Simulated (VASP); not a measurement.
Write the native input for VASP 6.6.1 that does the following.

* Task: relaxation of cell and atoms
* Functional: LDA
* Potentials or basis: VASP PAW LDA potentials, release 64 (Ce, As)
* Cutoff: 600 eV
* k mesh: 5 × 5 × 5
* Occupations: fermi-dirac, width 0.1 eV
* Spin: no spin polarisation
* Dipole correction: no
* Further INCAR settings: ALGO = Normal; EDIFF = 1e-06; IBRION = 2; EDIFFG = -0.01; NSW = 60; ISIF = 3

The structure of CeAs lies in POSCAR:

```
CeAs
1.0
    0.0000000000      3.0304150000      3.0304150000
    3.0304150000      0.0000000000      3.0304150000
    3.0304150000      3.0304150000      0.0000000000
Ce As
1 1
Direct
    0.0000000000      0.0000000000      0.0000000000
    0.5000000000      0.5000000000      0.5000000000
```

The input as run:

INCAR

```
SYSTEM = CeAs
PREC = Accurate ; ENCUT = 600
EDIFF = 1E-6 ; ISMEAR = -1
SIGMA = 0.1 ; LREAL = .FALSE.
LASPH = .TRUE. ; NELM = 80
ALGO = Normal ; ISIF = 3
LWAVE = .FALSE. ; LCHARG = .FALSE.
GGA = CA ; IBRION = 2
NSW = 60 ; EDIFFG = -0.01
```

KPOINTS

```
regular mesh
0
G
  5 5 5
  0 0 0
```

Potentials or basis: VASP PAW LDA potentials, release 64 (Ce, As).

Command:

```sh
$ cat potpaw_LDA.64/Ce/POTCAR potpaw_LDA.64/As/POTCAR > POTCAR
$ mpirun -np 1 vasp_std > vasp.out
```

Results of the run:

| Property | Result |
| --- | --- |
| Relaxed volume | 25.04 Å³/atom |
| Relaxed cell | a = 4.137 Å, b = 4.137 Å, c = 4.137 Å, α = 60.00°, β = 60.00°, γ = 60.00° |
| Space group after relaxing (to 0.05 Å) | Fm-3m (No. 225) |
| Energy gained by relaxing | 65.2 meV/atom |
| Ionic steps | 3 |
| Pressure after relaxing | 0.0 GPa |
| Band gap on the k mesh | none (metal or under the smearing width) |

Caveat: the volume moved by -10 % from the deposited cell, more than functionals usually miss; without U or exact exchange the f levels are misplaced, which can close gaps and shift moments and volumes.

It took 53 s on 1 thread of AMD EPYC 7R43 64-Core Processor (Zen 3), with other jobs on the host, peak memory 0.16 GiB.
